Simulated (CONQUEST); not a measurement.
Crystal: NbRu.

```xyz
2
Lattice="3.1840 0.0000 0.0000 0.0000 3.1840 0.0000 0.0000 0.0000 3.1840" Properties=species:S:1:pos:R:3 pbc="T T T"
Ru    1.5920    1.5920    1.5920
Nb    0.0000    0.0000    0.0000
```

| Quantity | Value |
| --- | --- |
| Program | CONQUEST 1.3 |
| Task | single point |
| Functional | PBE |
| Potentials or basis | PseudoDojo NC PBE, DZP, grid cutoff 120 Ha |
| k mesh | 8 × 8 × 8 |
| Occupations | fermi-dirac, width 0.05 eV |
| Spin | no spin polarisation |

On this cell: pressure 0.2 GPa; largest force zero by symmetry; band gap on the k mesh none (metal or under the smearing width).

The same run follows on a disturbed copy (atoms moved at random, drawn with an rms of 0.05 Å):

```
Ru Nb
1.0
     3.18400    0.00000    0.00000
     0.00000    3.18400    0.00000
     0.00000    0.00000    3.18400
Ru Nb
1 1
Direct
  0.50945 0.50824 0.49641
  0.00095 0.99990 0.99151
```

Question: What does the disturbed cell give?

Answer: The energy (extrapolated to zero smearing) moves by +1.2 meV/atom; pressure 0.4 GPa; largest force 0.142 eV/Å; band gap on the k mesh none (metal or under the smearing width).

Forces on the atoms (eV/Å):
```
Ru  -0.095 -0.092 -0.052
Nb   0.091  0.087  0.043
```

Stress tensor (GPa, compression positive):
```
 0.37  0.09 -0.02
 0.09  0.34  0.03
-0.02  0.03  0.39
```

Caveats: the basis of atomic orbitals isn't converged, which shifts pressures, moduli and gaps.

Time and hardware: of two timed runs behind this (PBE single point), the shorter needed 95 s of wall time and the longer 1.7 min, on one thread of Intel Xeon Platinum 8488C (Sapphire Rapids). Launch command: `Conquest`. The hosts were shared with other jobs.
